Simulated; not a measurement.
ZnSe (F-43m), random displacements

The calculation used DFT PBE, scalar-relativistic, plane waves, PAW. Settings: plane waves to 420 eV, k-mesh 6×6×6 (Γ-centred), Gaussian smearing 0.05 eV. No spin polarisation. Energies are free energies at this smearing, counted from the undisturbed cell; pressure is positive in compression.

Reference structure (relaxed at this level):

```
CELL_PARAMETERS angstrom
5.73184 0.00000 0.00000
0.00000 -5.73184 0.00000
0.00000 0.00000 -5.73184
ATOMIC_POSITIONS crystal
Zn 0.00000 0.00000 0.00000
Zn 0.50000 0.50000 0.00000
Zn 0.50000 0.00000 0.50000
Zn 0.00000 0.50000 0.50000
Se 0.75000 0.75000 0.75000
Se 0.25000 0.25000 0.75000
Se 0.25000 0.75000 0.25000
Se 0.75000 0.25000 0.25000
```

The atoms are displaced (Å, in the unstrained cell):

```
atom ux uy uz
 Zn1  -0.045   0.098   0.286
 Zn2   0.013  -0.380  -0.082
 Zn3  -0.230  -0.138   0.165
 Zn4  -0.064   0.130  -0.031
 Se5   0.133   0.060  -0.221
 Se6   0.165   0.034  -0.048
 Se7  -0.008   0.183  -0.371
 Se8   0.034   0.013   0.302
```

Strain (Voigt, engineering shear): (-0.0108, -0.0044, -0.0019, 0.0232, 0.0014, -0.0003).

Task: What are the energy change, the stress and the forces?

Result: ΔE = 240.5 meV/atom; stress (xx, yy, zz, yz, xz, xy; compression positive) (4.74, 5.90, 2.85, 0.71, 0.45, -4.26) GPa; gap on the mesh 0.98 eV.
| atom | Fx (eV/Å) | Fy | Fz |
| --- | --- | --- | --- |
| Zn1 | 2.36 | -2.46 | -2.09 |
| Zn2 | -1.01 | 1.33 | -0.97 |
| Zn3 | 1.34 | -0.30 | 0.21 |
| Zn4 | -0.87 | 1.13 | -0.54 |
| Se5 | -1.38 | 1.55 | 3.57 |
| Se6 | -0.60 | -0.50 | -0.53 |
| Se7 | 0.40 | -0.89 | 1.86 |
| Se8 | -0.24 | 0.15 | -1.52 |

Cost: 1 run of about 2.6 core-minutes, on Arm Neoverse V2 (shared hosts).